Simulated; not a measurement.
**Re: levels along high-symmetry lines**

```
CELL_PARAMETERS angstrom
2.76534 0.00000 0.00000
-1.38267 2.39485 0.00000
0.00000 0.00000 4.47358
ATOMIC_POSITIONS crystal
Re 0.33333 0.66667 0.25000
Re 0.66667 0.33333 0.75000
```

Atom numbers follow the list: Re1, Re2.

The cell is the one relaxed in the Materials Project (mp-8), not relaxed further here; entries there can be hypothetical.

Spin–orbit coupling is left out, though it moves levels of the heavy atoms by tenths of an eV or more.

The calculation used DFT, r2SCAN, all-electron LAPW, scalar-relativistic.

The runs use a Γ-centred 14×14×8 k mesh, Fermi–Dirac smearing of 0.08 eV, basis error target 1 meV/atom, no spin polarisation.

Points in fractions of the reciprocal vectors of this cell: Γ (0, 0, 0), M (0.5, 0, 0), K (0.333, 0.333, 0), A (0, 0, 0.5), L (0.5, 0, 0.5), H (0.333, 0.333, 0.5). The path joins them by straight lines in the order Γ–M–K–Γ–A–L–H–A–L; legs that retrace an earlier one aren't tabulated. Energies are in eV from the Fermi level.

**Question.** List the levels at K between -20 and 10 eV.

**Answer.** -5.37, -4.21 (×2), -3.52, -2.20 (×2), -0.04, 3.16 (×2), 3.65, 6.88 (×2), 8.63.

**Question.** List the levels at A between -20 and 10 eV.

**Answer.** -7.83 (×2), -2.49 (×2), -1.71 (×4), 2.68 (×4).

**Question.** List the levels at Γ between -20 and 10 eV.

**Answer.** -10.29, -6.87, -1.62, -1.58 (×2), -0.73 (×2), 0.26 (×2), 0.49, 3.52 (×2).

**Question.** What is the band gap?

**Answer.** none: bands cross the Fermi level, a metal.

Run time: the run behind this (2 atoms in its input) took 3.7 min on one thread (processor not recorded). Launch command: `dft run input.yaml --threads 1 --pin off --max-ram 2048MiB --backend cpu --events-out ev --progress --plain --runs-dir out`. The program was a development build.
